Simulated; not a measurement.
**ScCd: convergence with k mesh**

Input of the first run (k mesh 2 × 2 × 2); the others differ in this setting and in those tied to it:

The input input.yaml:

```yaml
crystal:
  lattice:
    - [3.52625559, 0.0, 0.0]
    - [0.0, 3.52625559, 0.0]
    - [0.0, 0.0, 3.52625559]
  atoms:
    - { symbol: Cd, position: [0.0, 0.0, 0.0] }
    - { symbol: Sc, position: [0.5, 0.5, 0.5] }
hamiltonian:
  xc: pbe
  pseudopotentials: { kind: nc, accuracy: stringent }
kpoints:
  mp_grid: { grid: [2, 2, 2] }
scf:
  occupations: { method: cold, width: 0.1 }
output:
  forces: true
  stress: true
  eigenvalues: true
```

Potentials or basis: PseudoDojo stringent (PBE files).

Command:

```sh
$ dft run input.yaml --threads 2 --pin off --max-ram 5632MiB --backend cpu --events-out ev --progress --plain --runs-dir out
```

The cell comes from a database or a generator and needn't be the stable form of this composition.

Hardware: 2 threads of Intel(R) Xeon(R) Processor @ 2.50GHz (Skylake/Cascade Lake), on a shared host.

Problem. The values tried are 2 × 2 × 2, 3 × 3 × 3, 4 × 4 × 4, 6 × 6 × 6, 7 × 7 × 7, 9 × 9 × 9, 10 × 10 × 10, 12 × 12 × 12, loosest first. From which on does the energy stay within 1 meV/atom of the tightest run that finished?

Solution. From 7 × 7 × 7 on.

| k mesh | energy less the tightest run, at zero smearing (meV/atom) | pressure (GPa) | SCF cycles | CPU time (s) | peak memory (GiB) |
| --- | --- | --- | --- | --- | --- |
| 2 × 2 × 2 | -47.68 | -0.30 | 7 | 3 | 0.38 |
| 3 × 3 × 3 | 76.37 | 0.98 | 7 | 2.9 | 0.38 |
| 4 × 4 × 4 | 70.75 | 1.10 | 8 | 5.2 | 0.42 |
| 6 × 6 × 6 | -7.01 | 0.91 | 8 | 8.8 | 0.46 |
| 7 × 7 × 7 | -0.55 | 0.91 | 8 | 8.8 | 0.46 |
| 9 × 9 × 9 | -0.33 | 0.99 | 8 | 14 | 0.51 |
| 10 × 10 × 10 | -0.54 | 0.98 | 8 | 23 | 0.57 |
| 12 × 12 × 12 | 0.00 | 0.98 | 8 | 33 | 0.66 |

Against the tightest run, the pressure stays within 0.1 GPa from 6 × 6 × 6 on. Meshes of other sizes hit other points, so gaps and Fermi surfaces needn't settle smoothly. The tightest run that finished is the yardstick and may itself not be fully converged.
